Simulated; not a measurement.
input.yaml

```yaml
crystal:
  lattice:
    - [2.7794646219, 0.0, 0.0]
    - [0.0, 2.7794646219, 0.0]
    - [0.0, 0.0, 4.1667392619]
  atoms:
    - { symbol: Ti, position: [0.5, 0.5, 0.5] }
    - { symbol: Ga, position: [0.0, 0.0, 0.0] }
basis:
  ecutwfc: 420
kpoints:
  mp_grid: { grid: [16, 16, 10] }
hamiltonian:
  xc: pbe
scf:
  occupations: { method: gaussian, width: 0.1 }
output:
  forces: true
  stress: true
  eigenvalues: true
```

It can be run as
```bash
dft run input.yaml --threads 1 --pin off --backend cpu --events-out ev --progress --plain --runs-dir out  # memory cap (--max-ram) not shown
```

The calculation used DFT PBE, scalar-relativistic, plane waves, PAW.

Abridged output:

```
Pseudopotentials: kind: paw
Pseudopotential: Ti, paw, valence charge 12, recommended cutoff 420 eV (normal)
Pseudopotential: Ga, paw, valence charge 13, recommended cutoff 420 eV (normal)
Functional definition: PBE
Crystal: 2 atoms, lattice volume = 32.190 Å³
Basis set: ecut = 420 eV, 649 PW (Γ), exchange–correlation on 40×40×60 points (8 copies of the dense FFT grid, shifted against one another)
Bands: 17, of which v1, the nominal top of the filled ones, is band 13 counted from 1 (12 counted from 0)
Symmetry: 16 space group operations
Space group: P4/mmm (ITA 123), of the structure as read, at distance tolerance 3.2e-5 Å
k-points: 270 of 2560
Initial density: superposition of atomic densities (neutral atoms: chi_scale 0, normalization atom), corrected by the library's trained network
Initial wavefunctions: pseudopotential atomic-orbital guess
Functional: x = pbe(κ = 0.804, μ = 0.21951497), c = pbe(β = 0.06672455)
SCF iter   1: F=—  HF=-6283.598599 eV  |F-HF|=—  |Δ(HF+E_count)|=         —  Δρ=3.18e-3  dr2=1.44e-3  ethr=1.77e-3  ⟨swp⟩=4.8  Hψ=19077  notcnv=0
SCF iter   2: F=—  HF=-6283.598472 eV  |F-HF|=—  |Δ(HF+E_count)|=   1.27e-4  Δρ=1.91e-3  dr2=6.49e-4  ethr=5.75e-6  ⟨swp⟩=1.6  Hψ=7006  notcnv=0
SCF iter   3: F=—  HF=-6283.598544 eV  |F-HF|=—  |Δ(HF+E_count)|=   7.21e-5  Δρ=2.01e-4  dr2=1.62e-5  ethr=2.59e-6  ⟨swp⟩=2.0  Hψ=5148  notcnv=0
SCF iter   4: F=—  HF=-6283.598475 eV  |F-HF|=—  |Δ(HF+E_count)|=   6.86e-5  Δρ=5.98e-5  dr2=6.85e-7  ethr=6.48e-8  ⟨swp⟩=2.9  Hψ=7690  notcnv=0
SCF iter   5: F=-6283.598475 eV  HF=-6283.598475 eV  |F-HF|=7.23e-8  |Δ(HF+E_count)|=   1.65e-7  Δρ=1.59e-5  dr2=6.73e-8  ethr=2.74e-9  ⟨swp⟩=2.0  Hψ=7354  notcnv=0
SCF iter   6: F=-6283.598475 eV  HF=-6283.598475 eV  |F-HF|=1.26e-8  |Δ(HF+E_count)|=   4.07e-9  Δρ=5.73e-6  dr2=5.44e-9  ethr=2.69e-10  ⟨swp⟩=2.6  Hψ=16350  notcnv=0
SCF 1 converged in 6 iterations: F = -6283.598475 eV  dr2 = 5.44e-9
SCF converged after 6 iterations
Free energy (F): -6283.598475 eV
Harris-Foulkes:  -6283.598475 eV  (|F-HF|=1.26e-8)
Internal energy: -6283.590730 eV  (E = F + TS)
E sigma→0 (E₀):  -6283.594603 eV
Entropy (-TS):   -0.007745 eV (-3.872 meV/atom)
Fermi energy:    13.149201 eV
--- Per-component energies (eV) ---
  E_band       = -149.363240
  E_kinetic    = 389.472146
  E_local      = -2443.716376  (includes V_loc(G=0)·N_el)
  E_nonlocal   = 431.929091
  E_hartree    = 1117.247198
  E_xc         = -167.582366
  E_vxc        = -181.350371  (∫ρ·V_xc dr)
  E_paw        = -3035.367259  (= ΣΔE_a)
  E_vpaw       = -580.196367  (= ΣTr[D̂ρ^β])
  E_aug_tail   = 0.000017  (compensation charges beyond the density's cutoff)
  E_ewald      = -2575.573182
  E_smearing   = -0.007745  (= −TS)
--- Forces (eV/Å), atoms counted from 1 ---
  atom   1  Ti     0.00000000     0.00000000     0.00000000
  atom   2  Ga     0.00000000     0.00000000     0.00000000
--- Stress (GPa, compression-positive) ---
       -0.303921       0.000000       0.000000
        0.000000      -0.303921       0.000000
        0.000000       0.000000      -6.728736
  P = ⅓ Tr σ = -2.4455 GPa (-24.455 kbar)
--- Band table (eV; the first three rows and the last of 270) ---
  k-point 0: bands = ["-43.5848", "-20.0046", "-19.5018", "-19.5018", "-1.6661", "-1.4660", "-1.2729", "-1.2729", "-1.2368", "3.0274", "11.3207", "12.0970", "12.2479", "15.3982", "15.3982", "16.4865", "18.8105"]
  k-point 1: bands = ["-43.5848", "-20.0060", "-19.5018", "-19.5018", "-1.6658", "-1.4641", "-1.2725", "-1.2725", "-1.2367", "3.1084", "10.6754", "12.2510", "12.5156", "15.3525", "15.3525", "16.4864", "19.1915"]
  k-point 2: bands = ["-43.5846", "-20.0096", "-19.5017", "-19.5017", "-1.6651", "-1.4591", "-1.2712", "-1.2712", "-1.2366", "3.3402", "9.6691", "12.2592", "12.9421", "15.2388", "15.2388", "16.4861", "20.2292"]
  k-point 269: bands = ["-43.4483", "-19.9678", "-19.9678", "-19.8845", "-1.5754", "-1.4200", "-1.4200", "-1.2099", "-1.0972", "10.4470", "10.7404", "10.7404", "12.8978", "15.1212", "17.3971", "17.5893", "17.6546"]
```

Self-consistency was reached.

Run time: the PBE single point behind this (2 atoms in its input) needed 3.1 s (wall time) on one thread (processor not recorded). The program was a development build.
